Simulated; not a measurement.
# YbO: a single-point run

Aim: a sound single-point run of YbO. The structure is shown as the input types it.

Program: an electronic-structure code. Level of theory: DFT, LDA, all-electron LAPW, scalar-relativistic. These are calculated values, not measurements.

### 1 The starting structure

Symmetry: R-3m, No. 166, trigonal system. The conventional cell has a = 2.660 Å, b = 2.660 Å, c = 6.712 Å, α = 90.00°, β = 90.00°, γ = 120.00°. Yb (site symmetry -3m) has 6 O at 1.90 Å as nearest neighbours. O (site symmetry -3m) is surrounded by 6 Yb at 1.90 Å.

Coordinates:

```xyz
2
Lattice="0.0380 1.9186 1.9186 1.9186 0.0380 1.9186 1.9186 1.9186 0.0380" Properties=species:S:1:pos:R:3 pbc="T T T"
Yb    0.0000    0.0000    0.0000
O     1.9376    1.9376    1.9376
```

### 2 Input and run

Input file input.yaml:

```yaml
crystal:
  lattice:
    - [0.03799248, 1.91862024, 1.91862024]
    - [1.91862024, 0.03799248, 1.91862024]
    - [1.91862024, 1.91862024, 0.03799248]
  atoms:
    - { symbol: Yb, position: [0.0, 0.0, 0.0] }
    - { symbol: O, position: [0.5, 0.5, 0.5] }
kpoints:
  mp_grid: { grid: [10, 10, 10] }
scf:
  occupations: { method: fermi_dirac, width: 0.01 }
  max_iter: 60
hamiltonian:
  xc: lda
  pseudopotentials: { kind: all_electron, lapw: { basis_error: 0.0005 } }
output:
  forces: true
  stress: true
  eigenvalues: true
```

Run with:

```bash
$ dft run input.yaml --threads 1 --pin off --max-ram 3072MiB --backend cpu --events-out ev --progress --plain --runs-dir out
```

**Question.** How will this run end, and is anything wrong with its input?

The program finished normally. It gives a pressure of 396 GPa, which is large; a structure far from rest gives such values too, whatever the setting.

All distances are much too short, so cores begin to overlap. The shortest distance in the input is 1.90 Å, between atoms 1 (Yb) and 2 (O).

The cure: restore the intended size.

Cost: of two timed runs behind this (inputs of 2 atoms), the shorter needed 57 s of wall time and the longer 62 s, on one thread of Arm Neoverse V1. The hosts were shared, and the program was a development build.
